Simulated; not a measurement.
The calculation used DFT PBE, scalar-relativistic, plane waves, PAW. All cells share a 420 eV cutoff and Γ-centred k meshes spaced at most about 0.3 Å⁻¹ (about 0.25 or finer for metals, 2π included). No spin polarisation.

All energies are static (0 K, no zero-point motion).

Compare these two cells of TiAl₂, each relaxed at this level.

A. Space group Cmmm (No. 65), orthorhombic, a = 3.933 Å, b = 12.150 Å, c = 4.008 Å. Around Ti lie 10 Al at 2.73–2.89 Å and 2 Ti at 3.01 Å; Al on a site of symmetry mmm is surrounded by 4 Ti at 2.73 Å and 8 Al at 2.81–2.90 Å; Al on a site of symmetry m2m is surrounded by 6 Al at 2.72–2.90 Å and 6 Ti at 2.82–2.89 Å; around Al on a second site of symmetry mmm lie 4 Ti at 2.76 Å and 8 Al at 2.81–2.88 Å.

B. Space group R-3m (No. 166), trigonal, a = 2.919 Å, c = 20.204 Å. Ti is surrounded by 6 Al at 2.80 Å and 6 Ti at 2.92 Å; Al has 3 Ti at 2.80 Å and 9 Al at 2.82–2.92 Å.

**Question.** Which would you expect to be lower, and how large is the difference?

**Answer.** A is lower, by 225 meV/atom. A has Ti and Al ordered on fcc sites, space group Cmmm (No. 65), 16.0 Å³/atom and no gap on its mesh; B has space group R-3m (No. 166), 16.6 Å³/atom and no gap. The denser one is the lower, and pressure would at first widen the difference. Origin: A, reached from a cell as deposited in COD, among other starts; B, invented. Shaken at random and relaxed again, A came back. Checks on A: no imaginary mode at Γ (other wave vectors untested).

Cells without such a test can be saddle points.
